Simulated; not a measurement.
**BiF$_{3}$: moving F off its site**

BiF$_{3}$, Fm-3m, a = 5.751 Å. The structure is a COD entry; whether it is the stable form wasn't checked. The program: PBE+D3(BJ), PAW, 420 eV, Γ-centred 8×8×8 mesh on 4 atoms, Gaussian smearing 0.05 eV; no spin polarisation.

```
CELL_PARAMETERS angstrom
0.00000 2.87537 2.87537
2.87537 0.00000 2.87537
2.87537 2.87537 0.00000
ATOMIC_POSITIONS crystal
Bi 0.00000 0.00000 0.00000
F 0.50000 0.50000 0.50000
F 0.25000 0.25000 0.25000
F 0.75000 0.75000 0.75000
```

Atom 3 (F) moves by x along the unit vector (0.707, -0.707, 0.000), with its periodic images; all else is held. y is the free energy of the cell over the start, F the force along the path summed over the moved atoms. Symmetry makes y even in x.

| x (Å) | y (meV) | F (eV/Å) |
| --- | --- | --- |
| -0.300 | ? | ? |
| -0.180 | 90.8 | 1.03 |
| -0.060 | 9.9 | 0.33 |
| 0.000 | 0.0 | 0.00 |
| 0.090 | 22.4 | -0.50 |
| 0.120 | 40.0 | -0.67 |
| 0.150 | 62.7 | -0.85 |
| 0.210 | 124.4 | -1.21 |
| 0.240 | 163.7 | -1.41 |
| 0.270 | 209.0 | -1.61 |

Problem. Fit y = c2 x² + c4 x⁴ to the energies of the other rows, give the force constant, and predict energy and force of the missing row.

Solution. Least squares on the rows shown. y = 2751.3 x² + 1583.4 x⁴. The force constant is 2 c2 = 5.50 eV/Å² (for all images moving together, not for a lone atom). The force −dy/dx at the missing row is 1.82 eV/Å (computed 1.82). At x = -0.300 the fit asked for gives 260.4 meV. The run gave 260.4 meV, the same to the digits shown.

Spin–orbit coupling is left out, which can shift energies with elements as heavy as these.

Cost: 10 runs of about 1.9 core-minutes in all, on Arm Neoverse V2 (shared hosts).